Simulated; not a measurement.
# TaSeS (P3m1): further runs

One crystal, TaSeS, is run at these levels: PBEsol; tasks: single point.

Everything below comes from runs of the program. Logs are shortened: lines on timing, memory, paths and dates and some standing lists are left out, and cuts for length are marked.

## Step 1: Starting point

It takes space group P3m1 (No. 156, trigonal). Conventional cell: a = 3.433 Å, b = 3.433 Å, c = 6.400 Å, α = 90.00°, β = 90.00°, γ = 120.00°. Around Ta (site symmetry 3m) lie 3 S at 2.49 Å and 3 Se at 2.62 Å. Se (site symmetry 3m) is surrounded by 3 Ta at 2.62 Å. S (site symmetry 3m) is surrounded by 3 Ta at 2.49 Å.

The cell comes from a database or a generator and needn't be the stable form of this composition.

## Step 2: Single point, PBEsol, 20.47 Å³/atom (volume scaled by 0.94)

input.yaml

```yaml
crystal:
  lattice:
    - [3.3632401885, 0.0, 0.0]
    - [-1.6816200943, 2.9126514423, 0.0]
    - [0.0, 0.0, 6.2693021165]
  atoms:
    - { symbol: Ta, position: [0.0, 0.0, 0.010597] }
    - { symbol: Se, position: [0.6666666667, 0.3333333333, 0.743908] }
    - { symbol: S, position: [0.3333333333, 0.6666666667, 0.245495] }
kpoints:
  mp_grid: { grid: [9, 9, 4] }
scf:
  occupations: { method: fermi_dirac, width: 0.05 }
hamiltonian:
  xc: pbesol
  pseudopotentials: { kind: all_electron, lapw: { basis_error: 0.001 } }
output:
  forces: true
  stress: true
  eigenvalues: true
```

Potentials or basis: all-electron LAPW, scalar-relativistic.

Launch:

```sh
$ dft run input.yaml --threads 2 --pin off --max-ram 8192MiB --backend cpu --events-out ev --progress --plain --runs-dir out
```

The program printed:

```text
Warning: RAYON_NUM_THREADS=2 ignored (pool sized by the plan → 2); use --threads N
LAPW: plane waves up to 8.962 Å⁻¹, error target 1.0e-3 eV per atom; small_component_spin mean_spin; S in spheres of 1.089 Å, 14 of its electrons in bands, Dirac shells []; Se in spheres of 1.214 Å, 24 of its electrons in bands, Dirac shells []; Ta in spheres of 1.348 Å, 43 of its electrons in bands, Dirac shells [] (how accurate: hamiltonian.pseudopotentials.lapw.basis_error, Limitations)
Engine: dft, aarch64-unknown-linux-gnu
Pseudopotentials: kind: all_electron
Pseudopotential: Ta, LAPW, valence charge 43, lapw/all_electron/scalar/gaussian/Ta, Koelling and Harmon's equation, gaussian nucleus
Pseudopotential: Se, LAPW, valence charge 24, lapw/all_electron/scalar/gaussian/Se, Koelling and Harmon's equation, gaussian nucleus
Pseudopotential: S, LAPW, valence charge 14, lapw/all_electron/scalar/gaussian/S, Koelling and Harmon's equation, gaussian nucleus
Functional definition: PBEsol
  exchange = pbesol_x
  correlation = pbesol_c
Crystal: 3 atoms, lattice volume = 61.414 Å³
Basis set: ecut = 306.03065719648964 eV, 737 PW (Γ), exchange–correlation at level 2
Bands: 49, of which v1, the nominal top of the filled ones, is band 41 counted from 1 (40 counted from 0)
Symmetry: 6 space group operations
Space group: P3m1 (ITA 156), of the structure as read, at distance tolerance 3.9e-5 Å
k-points: 43 of 324 (time reversal used)
Non-local potential: Ta, projectors of the file, none
Non-local potential: Se, projectors of the file, none
Non-local potential: S, projectors of the file, none
Initial density: superposition of atomic densities (chi_scale 0.1, normalization cell, long waves kept (reshape's long-wave potential 0.28 eV rms))
Initial wavefunctions: plane waves of lowest kinetic energy (no species holds an atomic orbital)
Functional: x = pbesol(κ = 0.804, μ = 0.12345679012345678), c = pbesol(β = 0.046)
iter 1 solved again at ethr=1.26e-3 eV; its pass at ethr=1.00e-1 eV (dr2=1.02e0 eV) is discarded
SCF iter   1: F=—  HF=-501372.970906 eV  |F-HF|=—  |Δ(HF+E_count)|=         —  Δρ=3.59e-2  dr2=1.02e0  ethr=1.26e-3  ⟨swp⟩=2.0  Hψ=13152  notcnv=0
preconditioner: auto → LDOS  [metal: Δε(μ)=0.023 eV  Ē_g=17.274 eV  σ=0.050 eV  W_gap=0.11  n_scr=22 (ndim 8)  ℏωp=26.4 eV  f_vac=0.160  D(μ)=1.68/eV (n_scr^D=10)  β→1.0]
SCF iter   2: F=—  HF=-501372.700657 eV  |F-HF|=—  |Δ(HF+E_count)|=   2.70e-1  Δρ=1.79e-2  dr2=2.71e-1  ethr=1.26e-3  ⟨swp⟩=3.0  Hψ=7040  notcnv=0
iter 3 solved again at ethr=3.29e-5 eV; its pass at ethr=3.35e-4 eV (dr2=2.66e-2 eV) is discarded
SCF iter   3: F=—  HF=-501372.585907 eV  |F-HF|=—  |Δ(HF+E_count)|=   1.15e-1  Δρ=5.63e-3  dr2=2.66e-2  ethr=3.29e-5  ⟨swp⟩=2.0  Hψ=11171  notcnv=0
SCF iter   4: F=—  HF=-501372.545465 eV  |F-HF|=—  |Δ(HF+E_count)|=   4.04e-2  Δρ=2.90e-3  dr2=6.71e-3  ethr=3.29e-5  ⟨swp⟩=2.0  Hψ=6113  notcnv=0
SCF iter   5: F=—  HF=-501372.541091 eV  |F-HF|=—  |Δ(HF+E_count)|=         —  Δρ=7.90e-4  dr2=4.98e-4  ethr=8.29e-6  ⟨swp⟩=2.5  Hψ=6147  notcnv=0
the basis was enlarged: its passes take 170.4 KiB over the memory plan, 2 of 2 planned eigensolver slots
SCF iter   6: F=—  HF=-501372.540977 eV  |F-HF|=—  |Δ(HF+E_count)|=   1.13e-4  Δρ=1.78e-4  dr2=3.37e-5  ethr=6.14e-7  ⟨swp⟩=2.0  Hψ=6111  notcnv=0
SCF iter   7: F=—  HF=-501372.540968 eV  |F-HF|=—  |Δ(HF+E_count)|=   9.21e-6  Δρ=5.51e-5  dr2=1.97e-6  ethr=4.16e-8  ⟨swp⟩=2.0  Hψ=6113  notcnv=0
SCF iter   8: F=—  HF=-501372.540968 eV  |F-HF|=—  |Δ(HF+E_count)|=   1.09e-7  Δρ=1.52e-5  dr2=2.27e-7  ethr=2.43e-9  ⟨swp⟩=2.0  Hψ=6112  notcnv=0
SCF iter   9: F=-501372.540968 eV  HF=-501372.540968 eV  |F-HF|=7.10e-9  |Δ(HF+E_count)|=   1.58e-7  Δρ=4.39e-6  dr2=8.79e-9  ethr=2.81e-10  ⟨swp⟩=2.0  Hψ=6112  notcnv=0
SCF 1 converged in 9 iterations: F = -501372.540968 eV  dr2 = 8.79e-9
SCF converged after 9 iterations
Free energy (F): -501372.540968 eV
Harris-Foulkes:  -501372.540968 eV  (|F-HF|=7.10e-9)
Internal energy: -501372.525971 eV  (E = F + TS)
E sigma→0 (E₀):  -501372.533469 eV
Entropy (-TS):   -0.014997 eV (-4.999 meV/atom)
Fermi energy:    13.422831 eV
--- Per-component energies (eV) ---
  E_band       = -7284.378280
  E_kinetic    = 552289.603855
  E_xc         = -11528.320415
  E_electrostatic = -1042133.809410  (all electrons and nuclei)
  E_smearing   = -0.014997  (= −TS)
  E_closure    = 0.000000  (closes the sum)
  E_atoms      = -501351.039884  (free atoms, spherical and without spin; not in F)
  Σ components = -501372.540968   (vs F -501372.540968, Δ=0.00e0)
  Basis errors (estimates in eV, not in F): energy 3.5e-4 per atom: plane waves 3.0e-4 (1.7e-4 summed), levels above the bands 8.3e-82, relativity 3.8e-8, radial functions 5.4e-5, core shells 8.7e-8; eigenvalues (radial functions only) 1.4e-6; not estimated: angular momenta, meshes, grids; target (lapw.basis_error) 1.0e-3; muffin-tin radii S 1.089 Å, Se 1.214 Å, Ta 1.348 Å
--- Forces (eV/Å), atoms counted from 1 ---
  atom   1  Ta     0.00000000    -0.00000000    -0.01639662
  atom   2  Se     0.00000000     0.00000000    -0.51621726
  atom   3  S      0.00000000     0.00000000     0.53260868
  max |Σ_I F_I| component: 5.19e-6 eV/Å
--- Stress (GPa, compression-positive) ---
        2.563717      -0.000000       0.000000
       -0.000000       2.563717      -0.000000
        0.000000      -0.000000       3.529745
  P = ⅓ Tr σ = 2.8857 GPa (28.857 kbar)
--- Band table (eV; the first three rows and the last of 43) ---
  k-point 0: bands = ["-382.1256", "-382.1256", "-382.0983", "-203.9104", "-203.9104", "-203.8854", "-203.8815", "-203.8815", "-194.2674", "-192.0317", "-137.0863", "-137.0863", "-137.0818", "-133.9395", "-133.9395", "-133.9207", "-55.1376", "-34.3844", "-34.3844", "-34.3714", "-34.3714", "-34.3636", "-21.6507", "-21.6028", "-21.6028", "-7.0080", "-6.9789", "-6.9646", "-6.9646", "-6.9525", "-6.9438", "-6.9438", "-1.5995", "0.1257", "6.5776", "9.7762", "9.7762", "11.9352", "13.3274", "13.3274", "13.3941", "13.6300", "13.6300", "17.5355", "17.5355", "18.3345", "18.9265", "22.6633", "22.6633"]
  k-point 1: bands = ["-382.1256", "-382.1256", "-382.0983", "-203.9104", "-203.9104", "-203.8854", "-203.8815", "-203.8815", "-194.2674", "-192.0317", "-137.0863", "-137.0863", "-137.0818", "-133.9395", "-133.9395", "-133.9207", "-55.1376", "-34.3844", "-34.3844", "-34.3714", "-34.3714", "-34.3636", "-21.6508", "-21.6028", "-21.6028", "-7.0080", "-6.9789", "-6.9646", "-6.9646", "-6.9525", "-6.9438", "-6.9438", "-1.5032", "-0.0538", "7.0139", "9.7862", "9.7862", "10.8381", "13.2721", "13.2721", "13.6198", "13.6198", "14.0353", "17.6846", "17.6846", "18.6233", "19.3855", "22.7562", "22.7562"]
  k-point 2: bands = ["-382.1256", "-382.1256", "-382.0983", "-203.9104", "-203.9104", "-203.8854", "-203.8815", "-203.8815", "-194.2674", "-192.0317", "-137.0863", "-137.0863", "-137.0818", "-133.9395", "-133.9395", "-133.9207", "-55.1376", "-34.3844", "-34.3844", "-34.3714", "-34.3714", "-34.3636", "-21.6508", "-21.6028", "-21.6028", "-7.0080", "-6.9789", "-6.9646", "-6.9646", "-6.9525", "-6.9438", "-6.9438", "-1.3819", "-0.2535", "7.6282", "9.7963", "9.7963", "9.8626", "13.2184", "13.2184", "13.6100", "13.6100", "14.3586", "17.8393", "17.8393", "18.8729", "20.1743", "22.3174", "22.8229"]
  k-point 42: bands = ["-382.1256", "-382.1256", "-382.0983", "-203.9104", "-203.9104", "-203.8854", "-203.8815", "-203.8815", "-194.2674", "-192.0317", "-137.0863", "-137.0863", "-137.0818", "-133.9395", "-133.9395", "-133.9207", "-55.1238", "-34.3831", "-34.3827", "-34.3720", "-34.3715", "-34.3618", "-21.8027", "-21.7980", "-21.5842", "-6.9982", "-6.9875", "-6.9639", "-6.9630", "-6.9496", "-6.9495", "-6.9428", "0.5597", "0.5942", "8.0253", "8.0751", "8.1661", "9.6933", "9.9699", "10.0226", "14.6896", "14.7526", "14.9291", "18.3408", "18.5637", "20.5309", "21.0974", "21.2289", "21.5689"]
```

Run time: 29 s. Hardware: 2 threads of Arm Neoverse V2, shared host; peak memory 0.5 GiB.

What came out:

* Free energy: -501372.5410 eV
* Pressure: 2.9 GPa
* Largest force: 0.533 eV/Å
* Band gap on the k mesh: none (metal or under the smearing width)

Caveat: this functional lacks dispersion, which binds the layers, so the pressure and a relaxed spacing across them are unreliable.

## Step 3: Single point, PBEsol, 20.91 Å³/atom (volume scaled by 0.96)

input.yaml, as its differences from that of step 2:

```diff
@@ -2,5 +2,5 @@
   lattice:
-    - [3.3632401885, 0.0, 0.0]
-    - [-1.6816200943, 2.9126514423, 0.0]
-    - [0.0, 0.0, 6.2693021165]
+    - [3.3869257589, 0.0, 0.0]
+    - [-1.6934628795, 2.933163748, 0.0]
+    - [0.0, 0.0, 6.313453586]
   atoms:
```

Potentials or basis: all-electron LAPW, scalar-relativistic.

Launch:

```sh
$ dft run input.yaml --threads 2 --pin off --max-ram 8192MiB --backend cpu --events-out ev --progress --plain --runs-dir out
```

Wall time 29 s (2 threads of Arm Neoverse V2, shared host); peak memory 0.5 GiB.

The run converged. Its results:

```
Free energy            : -501372.5534 eV
Pressure               : 0.2 GPa
Largest force          : 0.196 eV/Å
Band gap on the k mesh : none (metal or under the smearing width)
```

Caveat: this functional lacks dispersion, which binds the layers, so the pressure and a relaxed spacing across them are unreliable.

## Step 4: Single point, PBEsol, 21.34 Å³/atom (volume scaled by 0.98)

input.yaml, as its differences from that of step 3:

```diff
@@ -2,5 +2,5 @@
   lattice:
-    - [3.3869257589, 0.0, 0.0]
-    - [-1.6934628795, 2.933163748, 0.0]
-    - [0.0, 0.0, 6.313453586]
+    - [3.4102846058, 0.0, 0.0]
+    - [-1.7051423029, 2.9533931028, 0.0]
+    - [0.0, 0.0, 6.3569960212]
   atoms:
```

Launch:

```sh
$ dft run input.yaml --threads 2 --pin off --max-ram 8192MiB --backend cpu --events-out ev --progress --plain --runs-dir out
```

It took 29 s on 2 threads of Arm Neoverse V2, shared host; peak memory 0.5 GiB.

The run converged. Its results:

```yaml
Free_energy: -501372.5452 eV
Pressure: -2.2 GPa
Largest_force: 0.132 eV/Å
Band_gap_on_the_k_mesh: none (metal or under the smearing width)
```

Caveat: this functional lacks dispersion, which binds the layers, so the pressure and a relaxed spacing across them are unreliable.

## Step 5: Single point, PBEsol, 21.78 Å³/atom

input.yaml, as its differences from that of step 4:

```diff
@@ -2,5 +2,5 @@
   lattice:
-    - [3.4102846058, 0.0, 0.0]
-    - [-1.7051423029, 2.9533931028, 0.0]
-    - [0.0, 0.0, 6.3569960212]
+    - [3.4333277683, 0.0, 0.0]
+    - [-1.7166638842, 2.9733490669, 0.0]
+    - [0.0, 0.0, 6.39995]
   atoms:
```

Launch:

```sh
$ dft run input.yaml --threads 2 --pin off --max-ram 8192MiB --backend cpu --events-out ev --progress --plain --runs-dir out
```

It took 29 s on 2 threads of Arm Neoverse V2, shared host; peak memory 0.5 GiB.

The run converged. Its results:

| Item | Value |
| --- | --- |
| Free energy | -501372.5184 eV |
| Pressure | -4.3 GPa |
| Largest force | 0.420 eV/Å |
| Band gap on the k mesh | none (metal or under the smearing width) |

Caveat: this functional lacks dispersion, which binds the layers, so the pressure and a relaxed spacing across them are unreliable.

## Step 6: Single point, PBEsol, 22.21 Å³/atom (volume scaled by 1.02)

input.yaml, as its differences from that of step 5:

```diff
@@ -2,5 +2,5 @@
   lattice:
-    - [3.4333277683, 0.0, 0.0]
-    - [-1.7166638842, 2.9733490669, 0.0]
-    - [0.0, 0.0, 6.39995]
+    - [3.4560657009, 0.0, 0.0]
+    - [-1.7280328505, 2.9930406942, 0.0]
+    - [0.0, 0.0, 6.44233501]
   atoms:
```

Potentials or basis: all-electron LAPW, scalar-relativistic.

Launch:

```sh
$ dft run input.yaml --threads 2 --pin off --max-ram 8192MiB --backend cpu --events-out ev --progress --plain --runs-dir out
```

Run time: 29 s. Hardware: 2 threads of Arm Neoverse V2, shared host; peak memory 0.49 GiB.

It converged, with:

```
Free energy            : -501372.4750 eV
Pressure               : -6.3 GPa
Largest force          : 0.688 eV/Å
Band gap on the k mesh : none (metal or under the smearing width)
```

Caveat: this functional lacks dispersion, which binds the layers, so the pressure and a relaxed spacing across them are unreliable.

## Step 7: Single point, PBEsol, 22.65 Å³/atom (volume scaled by 1.04)

input.yaml, as its differences from that of step 6:

```diff
@@ -2,5 +2,5 @@
   lattice:
-    - [3.4560657009, 0.0, 0.0]
-    - [-1.7280328505, 2.9930406942, 0.0]
-    - [0.0, 0.0, 6.44233501]
+    - [3.4785083149, 0.0, 0.0]
+    - [-1.7392541575, 3.012476568, 0.0]
+    - [0.0, 0.0, 6.4841695265]
   atoms:
```

Launch:

```sh
$ dft run input.yaml --threads 2 --pin off --max-ram 8192MiB --backend cpu --events-out ev --progress --plain --runs-dir out
```

It took 28 s on 2 threads of Arm Neoverse V2, shared host; peak memory 0.49 GiB.

It converged, with:

* Free energy: -501372.4167 eV
* Pressure: -8.0 GPa
* Largest force: 0.935 eV/Å
* Band gap on the k mesh: none (metal or under the smearing width)

Caveat: this functional lacks dispersion, which binds the layers, so the pressure and a relaxed spacing across them are unreliable.

## Step 8: Single point, PBEsol, 23.08 Å³/atom (volume scaled by 1.06)

input.yaml, as its differences from that of step 7:

```diff
@@ -2,5 +2,5 @@
   lattice:
-    - [3.4785083149, 0.0, 0.0]
-    - [-1.7392541575, 3.012476568, 0.0]
-    - [0.0, 0.0, 6.4841695265]
+    - [3.5006650161, 0.0, 0.0]
+    - [-1.7503325081, 3.0316648341, 0.0]
+    - [0.0, 0.0, 6.5254710829]
   atoms:
```

Launch:

```sh
$ dft run input.yaml --threads 2 --pin off --max-ram 8192MiB --backend cpu --events-out ev --progress --plain --runs-dir out
```

Run time: 28 s. Hardware: 2 threads of Arm Neoverse V2, shared host; peak memory 0.49 GiB.

Results (log left out):

- Free energy: -501372.3449 eV
- Pressure: -9.6 GPa
- Largest force: 1.164 eV/Å
- Band gap on the k mesh: none (metal or under the smearing width)

Caveat: this functional lacks dispersion, which binds the layers, so the pressure and a relaxed spacing across them are unreliable; forces of over 1 eV/Å show positions far from the minimum, so gaps and moduli don't describe the material at rest.
